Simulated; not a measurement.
Runs of the program on MgTe. It takes space group F-43m (No. 216, cubic). Conventional cell: a = 6.464 Å, b = 6.464 Å, c = 6.464 Å, α = 90.00°, β = 90.00°, γ = 90.00°. Te (site symmetry -43m) is surrounded by 4 Mg at 2.80 Å. Mg (site symmetry -43m) is surrounded by 4 Te at 2.80 Å. The cell comes from a database or a generator and needn't be the stable form of this composition.

```tsv
task	level	potentials or basis	k mesh	cutoff (eV)	basis error allowed	mesh quality	gap on the mesh (eV)	pressure (GPa)	V0 of scaled cells (Å³/atom)	B0 (GPa)
equation of state	LDA	all-electron LAPW, scalar-relativistic	7 × 7 × 7	-	0.001 eV/atom	not flagged	-	-	32.31	(a)
band structure	LDA	all-electron LAPW, scalar-relativistic	7 × 7 × 7	199	0.001 eV/atom	not flagged	2.18	-1.6	-	-
single point	HSE06	all-electron PAW datasets made for the crystal	6 × 6 × 6	250	-	not flagged	3.27	0.0	-	-
band structure	PBEsol	all-electron LAPW, scalar-relativistic	7 × 7 × 7	199	0.001 eV/atom	not flagged	2.30	-0.4	-	-
equation of state	PBEsol	all-electron LAPW, scalar-relativistic	7 × 7 × 7	-	0.001 eV/atom	not flagged	-	-	33.36	36
band structure	r2SCAN	all-electron LAPW, scalar-relativistic	7 × 7 × 7	199	0.001 eV/atom	not flagged	3.11	0.0	-	-
equation of state	r2SCAN	all-electron LAPW, scalar-relativistic	7 × 7 × 7	-	0.001 eV/atom	not flagged	-	-	33.78	37
single point	PBE0	all-electron PAW datasets made for the crystal	4 × 4 × 4	250	-	coarse	3.94	0.1	-	-
single point	HSE06	all-electron PAW datasets made for the crystal	4 × 4 × 4	250	-	coarse	3.28	0.1	-	-
single point	PBE0	all-electron PAW datasets made for the crystal	6 × 6 × 6	250	-	not flagged	(b)	0.0	-	-
```

Alike in all rows: no spin polarisation; cell as given; smearing fermi-dirac 0.05 eV.

Fill in the values left out.

(a) 39; (b) 3.91.

Caveats: some runs use coarse meshes; spin-orbit coupling is left out, which moves the levels of the heavy elements (some runs).

A k mesh can miss the band edges, and the runs leave out spin-orbit coupling on Te.

The runs don't all hold the same shells in valence.

Runs at the PBE level aren't shown here.

Timing: 10 timed runs behind this (inputs of 2 atoms) took 27 s to 5.9 min of wall time each (median 2 min), on one thread of Intel Xeon at 2.5 GHz (Skylake/Cascade Lake) or Intel Xeon at 2.7 GHz. Of these: PBEsol band structure, 27 s; LDA band structure, 30 s; PBEsol equation of state, 1.9 min; LDA equation of state, 1.9 min; HSE06 single point (2 runs), 2.1 to 5.8 min each; PBE0 single point (2 runs), 2 to 5.9 min each. The times give a sense of scale, and aren't a controlled comparison. The hosts were shared, so the times are rough. The program was a development build.
